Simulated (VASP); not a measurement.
Wanted: the native input for a VASP 6.6.1 run.

```
Task                            : QSGW quasiparticle levels
Functional                      : PBEsol
Potentials or basis             : VASP PAW PBE potentials, release 64 (Cs_sv_GW, H_GW)
Cutoff                          : 500 eV
k mesh                          : 4 × 4 × 4
Occupations                     : gaussian, width 0.01 eV
Spin                            : no spin polarisation
Cutoff of the response function : 150
Frequency points                : 64
Empty bands                     : 270
GW scheme                       : QSGW
GW iterations                   : 4
Further INCAR settings          : ALGO = QPGW; EDIFF = 1e-08; NBANDS = 275
```

CsH:

```xyz
2
Lattice="0.0000 3.1880 3.1880 3.1880 0.0000 3.1880 3.1880 3.1880 0.0000" Properties=species:S:1:pos:R:3 pbc="T T T"
Cs    0.0000    0.0000    0.0000
H     3.1880    3.1880    3.1880
```

These files were run (other wordings do the same):

POSCAR

```
CsH
1.0
    0.0000000000      3.1880000000      3.1880000000
    3.1880000000      0.0000000000      3.1880000000
    3.1880000000      3.1880000000      0.0000000000
Cs H
1 1
Direct
    0.0000000000      0.0000000000      0.0000000000
    0.5000000000      0.5000000000      0.5000000000
```

INCAR.step1

```
ALGO     = Fast           # electronic algorithm
EDIFF    = 1E-8           # SCF threshold, eV
ENCUT    = 500            # plane-wave cutoff, eV
GGA      = PS             # functional
ISMEAR   = 0              # smearing method
LASPH    = T              # aspherical terms in the spheres
LCHARG   = F              # write CHGCAR
LREAL    = F              # projectors in reciprocal space
LWAVE    = T              # write WAVECAR
NELM     = 80             # most SCF steps
PREC     = Accurate       # precision mode
SIGMA    = 0.01           # smearing width, eV
```

INCAR.step2

```
ALGO     = Exact          # electronic algorithm
EDIFF    = 1E-8           # SCF threshold, eV
ENCUT    = 500            # plane-wave cutoff, eV
GGA      = PS             # functional
ISMEAR   = 0              # smearing method
ISTART   = 1            
LASPH    = T              # aspherical terms in the spheres
LCHARG   = F              # write CHGCAR
LOPTICS  = T              # frequency-dependent dielectric function
LREAL    = F              # projectors in reciprocal space
LWAVE    = T              # write WAVECAR
NBANDS   = 275            # bands
NELM     = 1              # most SCF steps
PREC     = Accurate       # precision mode
SIGMA    = 0.01           # smearing width, eV
```

INCAR.step3

```
ALGO     = QPGW           # electronic algorithm
EDIFF    = 1E-8           # SCF threshold, eV
ENCUT    = 500            # plane-wave cutoff, eV
ENCUTGW  = 150            # cutoff of the response function
GGA      = PS             # functional
ISMEAR   = 0              # smearing method
ISTART   = 1            
LASPH    = T              # aspherical terms in the spheres
LCHARG   = F              # write CHGCAR
LREAL    = F              # projectors in reciprocal space
LWAVE    = F              # write WAVECAR
NBANDS   = 275            # bands
NBANDSGW = 17           
NELMGW   = 4            
NOMEGA   = 64             # frequency points
PREC     = Accurate       # precision mode
PRECFOCK = Fast         
SIGMA    = 0.01           # smearing width, eV
```

KPOINTS

```
k-points
0
Gamma
  4 4 4
```

Potentials or basis: VASP PAW PBE potentials, release 64 (Cs_sv_GW, H_GW).

Launch:

```bash
$ cat potpaw_PBE.64/Cs_sv_GW/POTCAR potpaw_PBE.64/H_GW/POTCAR > POTCAR
$ cp INCAR.step1 INCAR
$ mpirun -np 1 vasp_std > vasp.out
$ cp INCAR.step2 INCAR
$ mpirun -np 1 vasp_std > vasp.out
$ cp INCAR.step3 INCAR
$ mpirun -np 1 vasp_std > vasp.out
```

It gave:

The band gap on the k mesh, mean-field level is 2.14 eV, direct, the quasiparticle gap is 5.52 eV and the least direct quasiparticle gap is 5.52 eV.

Caveat: the k mesh is coarse (spacing up to 0.43 Å⁻¹), so the values aren't converged; bands, screening cutoff and mesh are small and nothing is extrapolated, so the quasiparticle values aren't converged; spin-orbit coupling is left out, which moves the levels of the heavy elements.

Wall time 46 min on 1 thread of Intel(R) Xeon(R) Platinum 8488C (Sapphire Rapids), on a shared host, peak memory 1.8 GiB.
